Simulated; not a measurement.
The system is TiNb.

```
Nb Ti
1.0
     1.64100   -2.31805    0.00000
     1.64100    2.31805    0.00000
     0.00000    0.00000    4.64595
Nb Ti
1 1
Direct
  0.00000 0.00000 0.00000
  0.50000 0.50000 0.50000
```

The cell comes from a database or a generator and needn't be the stable form of this composition.

Base run:

| Property | Result |
| --- | --- |
| Program | unnamed code |
| Functional | PBEsol |
| Potentials or basis | all-electron LAPW, scalar-relativistic |
| Cutoff | 227 eV |
| Density cutoff | 910 eV |
| Basis error allowed | 0.001 eV/atom |
| k mesh | 10 × 10 × 6 |
| Occupations | fermi-dirac, width 0.05 eV |
| Spin | no spin polarisation |

Its results: pressure -5.8 GPa.

**Question.** The run is repeated on the same cell with these changes: functional from PBEsol to LDA. What comes out?

**Answer.** Pressure -10.0 GPa.

LDA binds more tightly than PBEsol, so the same cell stands under less pressure.

Not every run made on this cell is shown here.

Wall time of the runs with 2 atoms in the input: LDA band structure, 23 s; PBEsol band structure, 25 s. They ran on one thread of Intel Xeon Platinum 8488C (Sapphire Rapids). The times give a sense of scale, and aren't a controlled comparison. The hosts were shared, so the times are rough. The program was a development build.
